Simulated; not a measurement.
A single layer of Te2Au after relaxation:

```xyz
3
Lattice="3.9494 0.0004 0.0000 1.9747 3.4203 0.0000 0.0000 0.0000 31.9357" Properties=species:S:1:pos:R:3 pbc="T T F"
Te    1.9727    1.1390   14.3837
Au    5.9226    3.4198   15.9679
Te    3.9484    2.2799   17.5520
```

Computed with DFT PBE+D3(BJ), scalar-relativistic, plane waves, PAW. Plane waves to 420 eV, a k mesh through Γ of 12×12×1 on the computed 3-atom cell and Gaussian smearing (0.10 eV); no spin polarisation. The sheet is isolated along c (Coulomb cut-off).

For the sheet, the band gap on the sampled k points is none (metal), the work function is 4.60 eV and the bader charges (e) is Te1 0.14, Au2 -0.27, Te3 0.14.

Path Γ–M–K–Γ, 16 steps a segment, one row in 2; levels in eV from the Fermi level, bands counted among those of the PAW valence electrons:

```
k (1/Å)  point  band 23  band 24  band 25  band 26  band 27  band 28
  0.000      Γ    -1.41    -0.07    -0.07     1.37     1.37     3.24
  0.115           -1.35    -0.32    -0.13     1.06     1.32     3.40
  0.230           -1.22    -0.88    -0.30     0.42     1.20     3.71
  0.344           -1.54    -1.09    -0.57    -0.16     1.09     3.80
  0.459           -2.13    -1.37    -0.91    -0.24     1.01     3.26
  0.574           -2.72    -1.76    -1.26     0.00     0.96     2.72
  0.689           -3.33    -2.02    -1.57     0.24     0.93     2.33
  0.804           -3.90    -2.16    -1.78     0.36     0.91     2.14
  0.919      M    -4.03    -2.21    -1.86     0.39     0.91     2.10
  0.985           -4.06    -2.20    -1.91     0.39     0.81     2.17
  1.051           -4.09    -2.18    -2.03     0.38     0.57     2.36
  1.117           -3.93    -2.19    -2.17     0.28     0.35     2.60
  1.184           -3.75    -2.33    -2.19     0.01     0.31     2.81
  1.250           -3.55    -2.45    -2.27    -0.17     0.25     2.94
  1.316           -3.35    -2.54    -2.41    -0.23     0.16     2.99
  1.383           -3.15    -2.60    -2.57    -0.19     0.05     2.99
  1.449      K    -3.04    -2.65    -2.65    -0.08    -0.08     2.98
  1.581           -3.21    -2.70    -2.28    -0.34     0.23     3.04
  1.714           -3.15    -2.65    -1.80    -0.48     0.46     3.23
  1.847           -2.75    -2.43    -1.37    -0.40     0.49     3.50
  1.979           -2.11    -2.09    -1.07    -0.04     0.37     3.80
  2.112           -1.63    -1.32    -1.01     0.31     0.47     4.02
  2.244           -1.16    -1.03    -0.56     0.48     0.97     3.82
  2.377           -1.33    -0.39    -0.16     1.00     1.28     3.44
  2.510      Γ    -1.41    -0.07    -0.07     1.37     1.37     3.24
```

Spin-orbit coupling is left out, which matters for the bands of heavy elements.

The PBE+D3(BJ) single point behind this (3 atoms in its input) needed 17 s of wall time on 8 threads of AMD EPYC 9R14 (Zen 4). The command was `dft run input.yaml --threads 8 --pin off --max-ram 14336MiB --backend cpu --events-out ev --progress --plain --runs-dir out`. The host was shared, so the time is rough. The program was a development build.
